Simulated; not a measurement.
**RbAu: trigonal deformation path**

Theory: DFT LDA, scalar-relativistic, plane waves, PAW. Cutoff 420 eV, Γ-centred 10×10×10 k-points, Gaussian smearing of 0.03 eV. Spin–orbit coupling is left out, which matters for the heavy elements here. No spin polarisation. Energies are free energies at this smearing, counted from the undisturbed cell; pressure is positive in compression.

The undisturbed cell (as given, not relaxed at this level; it stands at -2.3 GPa):

```yaml
crystal:
  lattice:
    - [4.09800, 0.00000, 0.00000]
    - [0.00000, 4.09800, 0.00000]
    - [0.00000, 0.00000, 4.09800]
  atoms:
    - { symbol: Rb, position: [0.50000, 0.50000, 0.50000] }
    - { symbol: Au, position: [0.00000, 0.00000, 0.00000] }
```

At fixed volume and fractional coordinates, lengths along (0.577, 0.577, 0.577) are scaled against those across it; ρ is that ratio over its starting value. At ρ = 2.000 the cell becomes cubic (Fm-3m), and there the slope of the energy vanishes by symmetry.

```tsv
ρ	ΔE (meV/atom)	pressure (GPa)	gap on the mesh (eV)
0.500	2464.8	?	0.00
0.600	?	?	0.00
0.710	281.3	2.4	0.03
0.850	41.2	-1.5	0.16
0.930	6.6	-2.1	0.15
1.000	0.0	-2.3	0.14
1.080	5.2	-2.1	0.15
1.200	22.4	-1.6	0.24
1.410	51.2	-0.5	0.56
1.700	69.9	0.7	1.13
2.000	?	1.1	?
```

Where the gap reads zero the k-mesh, chosen for the insulator, is on the coarse side.

Give the withheld values.

pressure (GPa) at ρ = 0.500: 22.6; ΔE (meV/atom) at ρ = 0.600: 939.1; pressure (GPa) at ρ = 0.600: 10.9; ΔE (meV/atom) at ρ = 2.000: 72.6; gap on the mesh (eV) at ρ = 2.000: 1.69.

Timing: 11 of the runs behind this (LDA single point; inputs of 2 atoms) took 1.7 to 3.9 s of wall time each (median 2.7 s), on one thread of Arm Neoverse V1 (where recorded). Launch command of the longest: `dft run input.yaml --threads 1 --pin off --max-ram 1228MiB --backend cpu --events-out ev --progress --plain --runs-dir out`. Some hosts were shared, so the times are rough. The program was a development build.
